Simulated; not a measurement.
A first try at an SCF with error handling of MgPd, space group Pm-3m, using the program through its Python package.

Script `robust_mgpd.py`:
```python
# -*- coding: utf-8 -*-
import warnings

import dft as az

structure = (
    az.Lattice.of((3.16, 0.0, 0.0), (0.0, 3.16, 0.0), (0.0, 0.0, 3.16))
    .atom("Mg", (0.0, 0.0, 0.0))
    .atom("Pd", (0.5, 0.5, 0.5))
)

calc = (
    structure.calculation()
    .functional("lda")
    .pseudopotentials("paw")
    .occupations("marzari")
    .kpoints(8, 8, 8)
    .basis(550)
)

with warnings.catch_warnings(record=True) as caught:
    warnings.simplefilter("always")
    res = calc.forces().stress().run(threads=1)
for item in caught:
    if issubclass(item.category, (az.RunWarning, az.DeckWarning)):
        print(item.category.__name__, "-", str(item.message)[:120])
data = res.report
doubts = data["published_state_doubts"]
if doubts or data.get("closed_by") != "deck_thresholds":
    print("rejected:", doubts, data.get("closed_by"))
else:
    print(f"accepted: F = {data['free_energy_ev']:.5f} eV")
```

```console
$ python robust_mgpd.py
Traceback (most recent call last):
  File "robust_mgpd.py", line 16, in <module>
    .occupations("marzari")
     ~~~~~~~~~~~^^^^^^^^^^^
  ...
dft.errors.InputError: .occupations('marzari'): not one of fermi_dirac, gaussian, methfessel_paxton, cold, fixed, tetrahedron, tetrahedron_uncorrected, explicit  [scf.occupations.method]
```
(Library frames cut from the traceback.)

What is wrong, and how is it mended?

The fault: the smearing's name isn't one that the program knows. Mended:

```diff
--- before
+++ after
@@ -15,3 +15,3 @@
     .pseudopotentials("paw")
-    .occupations("marzari")
+    .occupations(az.OccupationsMethod.FERMI_DIRAC, width=0.1)
     .kpoints(8, 8, 8)
```

With that change:

```console
$ python robust_mgpd.py
accepted: F = -8747.63368 eV
```

Reading the output:
- Total energies depend on the potentials; only differences at equal settings carry meaning. A total without «per atom» is that of the cell as typed.
- Spin is left out of this run.
- The mesh is modest for a metal, so energies can be off by several to tens of meV an atom and pressures by half a GPa or more; differences at equal mesh fare better.
- At these settings the cell as given stands under about -5 GPa, so it isn't at this functional's equilibrium volume.
- The structure is a deposited one; some such entries were measured under pressure or heat, so a shift against it needn't be the functional's error alone.
- Timing: 3.2 s on 1 thread of Arm Neoverse N1, with other jobs on the host, peak memory 0.35 GiB.

(A comment or docstring line of the script was reworded after the run, the code is as it ran.)
